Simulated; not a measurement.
Bulk crystal (HfS) after relaxation:

```xyz
2
Lattice="3.3986 0.0000 0.0000 -1.6993 2.9432 0.0000 0.0000 0.0000 3.4512" Properties=species:S:1:pos:R:3 pbc="T T T"
Hf    0.0000    0.0000    0.0000
S     1.6993    0.9811    1.7256
```

Miller indices refer to the conventional cell of P-6m2 (No. 187), a = 3.399 Å, b = 3.399 Å, c = 3.451 Å, α = 90.00°, β = 90.00°, γ = 120.00°.

Consider the (101) slab of 10 planes, 9.3 Å thick with 15 Å of vacuum as cut; outer planes S (top) and Hf (bottom), all atoms relaxed.

All numbers below come from DFT PBE, scalar-relativistic, plane waves, PAW. Cutoff 420 eV; k points 11×8×1 on the computed 10-atom cell (Γ-centred); Gaussian smearing, width 0.10 eV; no spin polarisation. The cell repeats along c with a dipole correction in the vacuum.

The work function read from the bulk's Fermi level differs by 0.17 eV, so the slab's middle doesn't match the bulk reference (too thin, or relaxed to another structure or magnetic state).

(1) Predict the surface energy (mean of both faces).

(2) Give the work function.

(3) Estimate the dipole of the slab along +c, per cell.

(4) The top two planes lie 0.373 Å apart in the bulk. How does relaxation change this?

Spin-orbit coupling is left out, which matters for the bands of heavy elements.

Results:

(1) 1.57 J/m².

(2) 3.48 eV (top), 3.08 eV (bottom).

(3) -0.03 e·Å.

(4) The spacing becomes 0.528 Å (+41.4 %).

Wall times, where recorded: PBE cell relaxation (2 atoms), 92 s; PBE single point (2 runs, 2 to 10 atoms), 99 s to 5.8 min each; PBE relaxation (10 atoms), 30 min. They ran on one thread of AMD EPYC 7571 or Intel Xeon at 2.7 GHz. The times give a sense of scale, and aren't a controlled comparison. The hosts were shared with other jobs. The program was a development build.
